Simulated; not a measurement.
Below is a relaxed structure of CoSn₂. It was relaxed at this level from a cell as deposited in COD.

Level of theory: DFT PBE, scalar-relativistic, plane waves, PAW. Cutoff 420 eV, Γ-centred mesh, Gaussian smearing, no spin polarisation.

```
Co Sn
1.0
    -3.18751    3.18751    2.74540
     3.18751   -3.18751    2.74540
     3.18751    3.18751   -2.74540
Co Sn
2 4
Cartesian
  0.0000 0.0000 1.3727
  0.0000 0.0000 4.1181
  1.0584 4.2459 0.0000
  2.1291 1.0584 0.0000
  2.1291 -1.0584 2.7454
  1.0584 2.1291 2.7454
```

Energies over the elements count from the elements' standard structures at the same level, with no fitted energy shifts. The references include grey tin.

**Question.** Find its symmetry and describe it.

**Answer.** I4/mcm (No. 140). Conventional cell: a = 6.375 Å, c = 5.491 Å. Co is surrounded by 2 Co at 2.75 Å and 8 Sn at 2.75 Å; Sn is surrounded by 4 Co at 2.75 Å, 3 Sn at 2.99–3.14 Å and 8 Sn at 3.36–3.47 Å.

**Question.** How far does it lie from the elements in energy?

**Answer.** −0.04 eV/atom. A negative formation energy is needed for stability but isn't enough: competing phases decide.

**Question.** Is it a metal?

**Answer.** Yes, bands cross the Fermi level on the 10×10×10 mesh.

The last run used a 10×10×10 mesh for its 6-atom cell and Gaussian smearing of 0.10 eV. Trial moments died out on the coarse mesh, so the last step has no spin; another magnetic start might hold. A structure relaxed within its symmetry needn't be a true minimum.

Wall-clock times with 6 atoms in the input, where recorded: PBE single point, 19 s; PBE cell relaxation (2 runs), 71 s to 2.3 min each. They ran on one thread of Intel Xeon Platinum 8259CL (Skylake/Cascade Lake). The times give a sense of scale, and aren't a controlled comparison. The hosts were shared, so the times are rough. The program was a development build.
